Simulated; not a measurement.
# CaF2 (Fluorite) under changes of volume

One of the cells (13.579 Å³/atom); the others are scaled copies at fixed shape and fractional positions:

```xyz
3
Lattice="0.0000 2.7310 2.7310 2.7310 0.0000 2.7310 2.7310 2.7310 0.0000" Properties=species:S:1:pos:R:3 pbc="T T T"
Ca    0.0000    0.0000    0.0000
F     4.0965    4.0965    4.0965
F     1.3655    1.3655    1.3655
```

```yaml
Program: an electronic-structure code
Functional: r2SCAN
Potentials_or_basis: all-electron LAPW, scalar-relativistic
Cutoff: 240 eV (chosen from the basis error)
Basis_error_allowed: 0.002 eV/atom
k_mesh: 8 × 8 × 8
Occupations: fermi-dirac, width 0.05 eV
Spin: no spin polarisation
```

```csv
volume (Å³/atom),energy over the lowest point (meV/atom),pressure (GPa),gap on the mesh (eV)
12.764,9.14,4.9,8.33
13.036,?,?,?
13.308,0.00,0.7,8.08
13.579,0.42,-1.1,7.95
13.851,3.69,-2.7,7.84
14.122,9.53,-4.1,7.72
14.394,17.65,-5.4,7.62
```

Problem. What does the run at 13.036 Å³/atom give?

Solution. Energy over the lowest point 2.78 meV/atom; pressure 2.7 GPa; gap on the mesh 8.20 eV.

Worked out: A Birch-Murnaghan fit of order 3 (a polynomial in V^(-2/3)) to the other rows has its minimum at 13.40 Å³/atom with B0 = V·E''(V) = 89 GPa and B' = 4.5. It gives 2.78 meV/atom at 13.036 Å³/atom, against the run's 2.78, and -dE/dV = 2.7 GPa, against 2.7. A straight line through the other rows of the gap, of slope -5.95 eV per unit of ln V, gives 8.20 eV, against the run's 8.20.

Energies are extrapolated to zero smearing.

A mesh can miss the band edges.

Run times: 7 timed runs behind this (r2SCAN single point; inputs of 3 atoms) took 4.5 to 7 s of wall time each (median 5.4 s), on 2 threads of AMD EPYC 7R43 (Zen 3). Launch command: `dft run input.yaml --threads 2 --pin off --max-ram 6144MiB --backend cpu --events-out ev --progress --plain --runs-dir out`. The hosts were shared, so the times are rough. The program was a development build.
